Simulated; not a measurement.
ZnPS3 (C2/m) from a database of computed structures at its r2SCAN+rVV10 geometry, run at 3 levels of theory. Spin-unpolarised throughout; all numbers are computed.

The r2SCAN input:
```yaml
crystal:
  lattice:
    - [2.9726588196, -5.1484576159, -0.0009470987]
    - [2.9726588196, 5.1484576159, -0.0009470987]
    - [-1.9659028617, 0.0, 6.4637524464]
  atoms:
    - { symbol: Zn, position: [0.6674164054, 0.3325835946, 0.0] }
    - { symbol: Zn, position: [0.3325835946, 0.6674164054, 0.0] }
    - { symbol: P, position: [0.9433908708, 0.9433908708, 0.8302385694] }
    - { symbol: P, position: [0.0566091292, 0.0566091292, 0.1697614306] }
    - { symbol: S, position: [0.5870519338, 0.9181061218, 0.752552619] }
    - { symbol: S, position: [0.0818938782, 0.4129480662, 0.247447381] }
    - { symbol: S, position: [0.7504424387, 0.7504424387, 0.2462613285] }
    - { symbol: S, position: [0.2495575613, 0.2495575613, 0.7537386715] }
    - { symbol: S, position: [0.4129480662, 0.0818938782, 0.247447381] }
    - { symbol: S, position: [0.9181061218, 0.5870519338, 0.752552619] }
kpoints:
  mp_grid: { grid: [6, 6, 4] }
  band_path:
    path:
      - [0.0, 0.0, 0.0]
      - [-0.5, 0.5, 0.0]
      - [-0.5, 0.5, 0.5]
      - [0.0, 0.0, 0.5]
      - [-0.5, 0.0, 0.5]
      - [-0.5, 0.0, 0.0]
      - [0.333333, 0.333333, 0.390625]
      - [0.3333333333, 0.3333333333, 0.25]
    npoints: 1
hamiltonian:
  xc: r2scan
scf:
  occupations: { method: fixed }
  n_extra_bands: 6
output:
  forces: true
  stress: true
  eigenvalues: true
```

Main results, then, where recorded, the levels near the gap in eV from the Fermi energy (columns number the bands from 0), one row a point of the path (Γ, Y, M, A, L₂, V₂, (1/3, 1/3, 0.391), (1/3, 1/3, 1/4)):
```
Crystal: 10 atoms, lattice volume = 197.831 Å³
Symmetry: 4 space group operations
Space group: C2/m (ITA 12)
```
```
Basis set: ecut = 500 eV, 5023 PW (Γ)
k-points: 47 of 144
SCF converged after 8 iterations
Free energy (F): -13609.769446 eV
Fermi energy:    5.510140 eV
--- Forces (eV/Å), atoms counted from 1 ---
  atom   1  Zn      0.00000    -0.00030      0.00000
  atom   2  Zn      0.00000      0.00030      0.00000
  atom   3  P       0.00049      0.00000      0.00058
  atom   4  P     -0.00049      0.00000    -0.00058
  atom   5  S       0.02091    -0.03712      0.02712
  atom   6  S     -0.02091    -0.03712    -0.02712
  atom   7  S       0.04366      0.00000    -0.02583
  atom   8  S     -0.04366      0.00000      0.02583
  atom   9  S     -0.02091      0.03712    -0.02712
  atom  10  S       0.02091      0.03712      0.02712
--- Stress (GPa, compression-positive) ---
        0.790920       0.000000      -0.001700
        0.000000       0.788868       0.000000
       -0.001699       0.000000       0.910524
  P = ⅓ Tr σ = 0.8301 GPa (8.301 kbar)
```
```tsv
band_32	band_33	band_34	band_35	band_36	band_37
-0.964	-0.535	-0.493	2.542	3.787	3.862
-1.120	-0.384	-0.160	2.843	3.340	3.458
-1.019	-0.549	-0.427	3.206	3.482	3.652
-1.024	-0.477	-0.439	2.939	3.738	3.976
-1.095	-0.359	-0.286	2.908	3.371	3.463
-1.129	-0.683	-0.312	3.151	3.469	3.681
-0.732	-0.727	0.011	2.900	2.939	3.032
-0.695	-0.654	-0.005	2.883	2.986	3.146
```

The r2SCAN gap is indirect, 2.53 eV (k = (1/3, 1/3, 0.391) to Γ), below the direct gap of 2.87 eV at k = (1/3, 1/3, -1/2).

Problem. In the first input these blocks are replaced (the band path and keys that only write files left aside):
```yaml
kpoints:
  mp_grid: { grid: [4, 4, 2] }
hamiltonian:
  xc: hse06
```
What comes out?

Solution.
```
Basis set: ecut = 420 eV, 3835 PW (Γ)
k-points: 14 of 32
Exchange kernel: α = 0.2500, screened, ω = 0.2079 Å⁻¹, Wigner–Seitz truncation, v(0) = 1034.1442 eV·Å³, q-mesh 4×4×2
hybrid outer 1: dexx = +4.712e-2 eV, tail = 1.01e-4 eV
hybrid outer 2: dexx = +3.290e-6 eV, tail = 3.92e-8 eV, Δε = 2.33e-3 eV, ΔF = 5.08e-3 eV/Å
hybrid SCF converged: 2 outer / 13 inner (+3 warm-up)
Free energy (F): -13570.257364 eV
Fermi energy:    4.918651 eV
--- Forces (eV/Å), atoms counted from 1 ---
  atom   1  Zn      0.00000    -0.00584      0.00000
  atom   2  Zn      0.00000      0.00584      0.00000
  atom   3  P       0.01291      0.00000      0.13913
  atom   4  P     -0.01291      0.00000    -0.13913
  atom   5  S       0.08812    -0.13802      0.03398
  atom   6  S     -0.08812    -0.13802    -0.03398
  atom   7  S       0.18381      0.00000    -0.02935
  atom   8  S     -0.18381      0.00000      0.02935
  atom   9  S     -0.08812      0.13802    -0.03398
  atom  10  S       0.08812      0.13802      0.03398
--- Stress (GPa, compression-positive) ---
        0.644699       0.000000      -0.032744
        0.000000       0.702556       0.000000
       -0.032746       0.000000       1.304823
  P = ⅓ Tr σ = 0.8840 GPa (8.840 kbar)
```
```tsv
band_32	band_33	band_34	band_35	band_36	band_37
-0.789	-0.368	-0.325	3.361	4.669	4.797
-0.974	-0.209	0.000	3.707	4.154	4.362
-0.881	-0.360	-0.284	4.096	4.392	4.589
-0.859	-0.304	-0.264	3.812	4.614	4.886
-0.961	-0.189	-0.124	3.781	4.196	4.373
-0.993	-0.510	-0.156	4.028	4.382	4.618
-0.584	-0.544	0.178	3.749	3.827	3.938
-0.509	-0.503	0.162	3.734	3.860	4.055
```
The HSE06 gap is indirect, 3.18 eV (k = (1/3, 1/3, 0.391) to Γ), below the direct gap of 3.57 eV at k = (1/3, 1/3, 0.391). The mean pressure at these positions is +0.9 GPa, compression counted positive. (The program warns that its thresholds are loose for a hybrid's stress.)

DDH-PBE0. Against the first input these blocks differ (the band path and keys that only write files left aside):
```yaml
crystal:
  host: atoms
kpoints:
  mp_grid: { grid: [4, 4, 2] }
hamiltonian:
  xc:
    exchange: pbe
    correlation: pbe
    exx: { coeff: inverse_dielectric }
```

```
ε∞ on k-mesh 4×4×2 of a primitive cell: xx 7.6517, yy 7.6507, zz 4.5512; 3/Tr ε∞, of that cell with its empty space = 0.15110602683108226
Basis set: ecut = 420 eV, 3835 PW (Γ)
k-points: 14 of 32
hybrid outer 1: dexx = +1.580e-2 eV, tail = 1.83e-5 eV
hybrid outer 2: dexx = +4.724e-7 eV, tail = 6.10e-9 eV, Δε = 8.10e-4 eV, ΔF = 1.91e-3 eV/Å
hybrid SCF converged: 2 outer / 12 inner (+3 warm-up)
Free energy (F): -13569.404290 eV
Fermi energy:    4.972818 eV
--- Forces (eV/Å), atoms counted from 1 ---
  atom   1  Zn      0.00000    -0.00536      0.00000
  atom   2  Zn      0.00000      0.00536      0.00000
  atom   3  P       0.01557      0.00000      0.09614
  atom   4  P     -0.01557      0.00000    -0.09614
  atom   5  S       0.02898    -0.03451    -0.02340
  atom   6  S     -0.02898    -0.03451      0.02340
  atom   7  S       0.06586      0.00000      0.02560
  atom   8  S     -0.06586      0.00000    -0.02560
  atom   9  S     -0.02898      0.03451      0.02340
  atom  10  S       0.02898      0.03451    -0.02340
--- Stress (GPa, compression-positive) ---
        1.367857       0.000000      -0.033404
        0.000000       1.428143       0.000000
       -0.033405       0.000000       1.841865
  P = ⅓ Tr σ = 1.5460 GPa (15.460 kbar)
```
```tsv
band_32	band_33	band_34	band_35	band_36	band_37
-0.793	-0.366	-0.323	3.296	4.603	4.759
-0.966	-0.215	0.000	3.671	4.162	4.349
-0.877	-0.376	-0.281	4.051	4.364	4.558
-0.859	-0.304	-0.265	3.756	4.564	4.847
-0.954	-0.192	-0.127	3.744	4.197	4.357
-0.987	-0.517	-0.156	3.988	4.353	4.586
-0.571	-0.559	0.179	3.742	3.794	3.890
-0.515	-0.491	0.163	3.716	3.843	4.007
```

The DDH-PBE0 gap is indirect, 3.12 eV (k = (1/3, 1/3, 0.391) to Γ), below the direct gap of 3.55 eV at k = (1/3, 1/3, 1/4). The mean pressure at these positions is +1.5 GPa, compression counted positive. The stress of a hybrid is loosely converged here.

Small level splittings and stresses of the hybrids carry the error of their coarser meshes.

Totals of different functionals can't be compared.

The meshes of the hybrids are coarse, so their gaps aren't converged to the digits shown.

Timing: 7 timed runs behind this (inputs of 10 atoms) took 12 s to 3.4 min of wall time each (median 2.1 min), on 4 threads of Arm Neoverse V1. Of these: PBE band structure, 12 s; r2SCAN single point, 19 s; HSE06 single point, 2.2 min; r2SCAN+rVV10 relaxation, 2.2 min. Launch command: `dft run input.yaml --threads 4 --pin off --max-ram 7372MiB --backend cpu --events-out ev --progress --plain --runs-dir out`. Each time covers all that its run computed. The machines were shared with other jobs. The program was a development build.
